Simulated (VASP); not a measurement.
# Electron localisation function: k mesh in 7 materials

VASP 6.6.1, electron localisation function. Wanted: ELF midway between neighbours within 0.01; largest ELF farther than 0.7 Å from a nucleus within 0.02.

For each material the setting was tightened step by step while the others stayed fixed. A value counts as enough if it and every tighter one keep the quantity within half of the tolerance of the tightest run.

In 5 of the 7 materials the ELF midway between neighbours asks for a tighter value than the largest ELF farther than 0.7 Å from a nucleus, and in 2 both need the same.

| Material | Functional | ELF midway between neighbours: mesh (spacing, 1/Å) | Largest ELF farther than 0.7 Å from a nucleus: mesh (spacing, 1/Å) |
|---|---|---|---|
| AlFe (Pm-3m) | r2SCAN | 10 × 10 × 10 (0.22) | ≤ 3 × 3 × 3 (≥ 0.72) |
| Rb (Im-3m) | PBE | 5 × 5 × 5 (0.32) | ≤ 2 × 2 × 2 (≥ 0.79) |
| Y (P6_3/mmc) | PBE | 6 × 6 × 4 (0.33) | 6 × 6 × 4 (0.33) |
| AlP (F-43m) | r2SCAN | 5 × 5 × 5 (0.40) | ≤ 3 × 3 × 3 (≥ 0.67) |
| MgTe (F-43m) | LDA | 4 × 4 × 4 (0.42) | ≤ 3 × 3 × 3 (≥ 0.56) |
| PbSe (Fm-3m) | r2SCAN | 4 × 4 × 4 (0.44) | ≤ 3 × 3 × 3 (≥ 0.59) |
| Si (Fd-3m) | r2SCAN | 4 × 4 × 4 (0.50) | 4 × 4 × 4 (0.50) |

A ≤ means that even the loosest run tried was enough; a > means that the value before the tightest run was still off, so the need isn't settled.

The spacing is the largest over the three reciprocal axes, with the factor 2π.

Wall time of the runs: LDA relaxation (2 atoms), 1.7 min; PBE relaxation (2 runs), 76 s to 2.4 min each; r2SCAN relaxation (4 runs, 2 atoms), 3.3 to 12 min each. They ran on 2 MPI ranks of various AMD EPYC and Intel Xeon processors. Launch command: `mpirun -np 2 vasp_std > vasp.out`. Each time covers all that its run computed. The hosts were shared with other jobs.
